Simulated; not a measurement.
**RbBr: the effect of functional**

Crystal: RbBr.

```
CELL_PARAMETERS angstrom
0.00000 3.47210 3.47210
3.47210 0.00000 3.47210
3.47210 3.47210 0.00000
ATOMIC_POSITIONS crystal
Rb 0.00000 0.00000 0.00000
Br 0.50000 0.50000 0.50000
```

The cell isn't the ideal one: volume scaled by 1.04.

Alike in all runs:

* Program: an electronic-structure code
* Task: single point
* Potentials or basis: all-electron LAPW, scalar-relativistic
* Cutoff: 116 eV (chosen from the basis error)
* Basis error allowed: 0.001 eV/atom
* k mesh: 7 × 7 × 7
* Occupations: fermi-dirac, width 0.05 eV
* Spin: no spin polarisation

Task: One run gave: gap on the mesh 4.87 eV; pressure -0.1 GPa. Which functional did it use?
A. r2SCAN
B. LDA
C. PBEsol

Result: A.

```csv
functional,gap on the mesh (eV),pressure (GPa)
LDA,3.86,-1.6
PBEsol,4.13,-0.5
r2SCAN,4.87,-0.1
```

Caveats: an odd mesh through Γ misses points on the zone boundary, where band edges often lie.

Wall time of the runs with 2 atoms in the input: LDA single point, 4.6 s; PBEsol single point, 5 s; r2SCAN single point, 6.7 s. They ran on one thread of Arm Neoverse V1. Each time covers all that its run computed. The hosts were shared, and the program was a development build.
